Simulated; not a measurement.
## How much do the gradients of CaAl2O4 depend on the method?

Cell: a Materials Project structure (computed, not necessarily an observed phase).

Space group P6_3 (No. 173); a = 8.8360, c = 8.2026 Å, γ = 120.00°.

| site | Wyckoff | site symmetry | x | y | z |
| --- | --- | --- | --- | --- | --- |
| Ca1 | 2a | 3.. | 0.0000 | 0.0000 | 0.7263 |
| Ca3 | 2b | 3.. | 0.6667 | 0.3333 | 0.2369 |
| Ca4 | 2b | 3.. | 0.6667 | 0.3333 | 0.8042 |
| Al7 | 6c | 1 | 0.3431 | 0.3150 | 0.5442 |
| Al8 | 6c | 1 | 0.9791 | 0.6609 | 0.9368 |
| O19 | 6c | 1 | 0.5828 | 0.7922 | 0.9100 |
| O20 | 6c | 1 | 0.4476 | 0.5457 | 0.5192 |
| O21 | 6c | 1 | 0.2641 | 0.8790 | 0.2413 |
| O23 | 6c | 1 | 0.8866 | 0.1123 | 0.0354 |

One atom of each set is listed.

First run. All values are calculated (DFT, PBE, plane waves and PAW, scalar-relativistic, 420 eV cutoff, Γ-centred 3×3×3 k-points, Fermi–Dirac smearing 0.02 eV), not measured.

| site | V_zz (10²¹ V/m²) | η |
| --- | --- | --- |
| Ca1 | -1.94 | 0.00 |
| Ca3 | -2.14 | 0.00 |
| Ca4 | 4.39 | 0.00 |
| Al7 | -0.54 | 0.18 |
| Al8 | 0.91 | 0.35 |
| O19 | -3.12 | 0.90 |
| O20 | 2.74 | 0.91 |
| O21 | 2.73 | 0.30 |
| O23 | 3.10 | 0.55 |

Second run. The same atoms and settings, except that the functional is r2SCAN and the cutoff is 500 eV.

Task: What does the second run give?

Result: 

| site | V_zz | η | change of V_zz |
| --- | --- | --- | --- |
| Ca1 | -2.00 | 0.00 | -0.06 |
| Ca3 | -2.18 | 0.00 | -0.04 |
| Ca4 | 4.50 | 0.00 | +0.11 |
| Al7 | -0.53 | 0.22 | +0.01 |
| Al8 | 0.91 | 0.36 | 0.00 |
| O19 | -2.89 | 0.98 | +0.23 |
| O20 | 2.58 | 0.90 | -0.16 |
| O21 | 2.55 | 0.21 | -0.18 |
| O23 | 3.01 | 0.44 | -0.09 |

The largest change of V_zz is on O19, from -3.12 to -2.89. In per cent, |V_zz| changes by +2 to +3 on Ca, -1 to 0 on Al, -7 to -3 on O (all sites that start above 0.5).

For the second run: The largest force is 0.3 eV/Å, so the atoms aren't at the calculated equilibrium and relaxing them would move these values. With these PAW files V_zz is typically within 2 to 3 % of all-electron values, but misses above 10 % occur on Al.

Time and hardware: of two timed runs behind this (inputs of 42 atoms), the shorter needed 91 s of wall time and the longer 2.6 min, on one thread of Intel Xeon Platinum 8259CL (Skylake/Cascade Lake). Launch command: `dft run input.yaml --threads 1 --pin off --max-ram 2560MiB --backend cpu --events-out ev --progress --plain --runs-dir out`. The hosts were shared, so the times are rough. The program was a development build.
